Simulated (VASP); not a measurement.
Write the native input for VASP 6.6.1 that does the following.

```
Task                   : single point
Functional             : PBE
Potentials or basis    : VASP PAW PBE potentials, release 64 (Sc_sv, Pd)
Cutoff                 : 520 eV
k mesh                 : 4 × 4 × 4
Occupations            : gaussian, width 0.1 eV
Spin                   : no spin polarisation
Dipole correction      : no
Further INCAR settings : ALGO = Normal; EDIFF = 1e-07; NBANDS = 28
```

The structure of ScPd3 lies in POSCAR:

```
ScPd3
1.0
    4.0081414984      0.0000000000      0.0000000000
    0.0000000000      4.0081414984      0.0000000000
    0.0000000000      0.0000000000      4.0081414984
Sc Pd
1 3
Direct
    0.0000000000      0.0000000000      0.0000000000
    0.5000000000      0.5000000000      0.0000000000
    0.5000000000      0.0000000000      0.5000000000
    0.0000000000      0.5000000000      0.5000000000
```

The cell comes from a database or a generator and needn't be the stable form of this composition.

One way to write it, as run:

INCAR

```
SYSTEM = ScPd3
ALGO = Normal ; EDIFF = 1E-7
ENCUT = 520 ; GGA = PE
ISIF = 2 ; ISMEAR = 0
LASPH = .TRUE. ; LCHARG = .FALSE.
LREAL = .FALSE. ; LWAVE = .FALSE.
NBANDS = 28 ; NELM = 100
PREC = Accurate ; SIGMA = 0.1
```

KPOINTS

```
k-points
0
G
  4 4 4
  0 0 0
```

Potentials or basis: VASP PAW PBE potentials, release 64 (Sc_sv, Pd).

Command:

```bash
$ cat potpaw_PBE.64/Sc_sv/POTCAR potpaw_PBE.64/Pd/POTCAR > POTCAR
$ mpirun -np 1 vasp_std > vasp.out
```

It gave:

| Quantity | Value |
| --- | --- |
| Pressure | 0.0 GPa |
| Band gap on the k mesh | none (metal or under the smearing width) |

Caveat: the k mesh is coarse (spacing up to 0.39 Å⁻¹), so the values aren't converged.

It took 28 s on 1 thread of Intel(R) Xeon(R) Platinum 8375C CPU @ 2.90GHz (Ice Lake), on a shared host, peak memory 0.17 GiB.
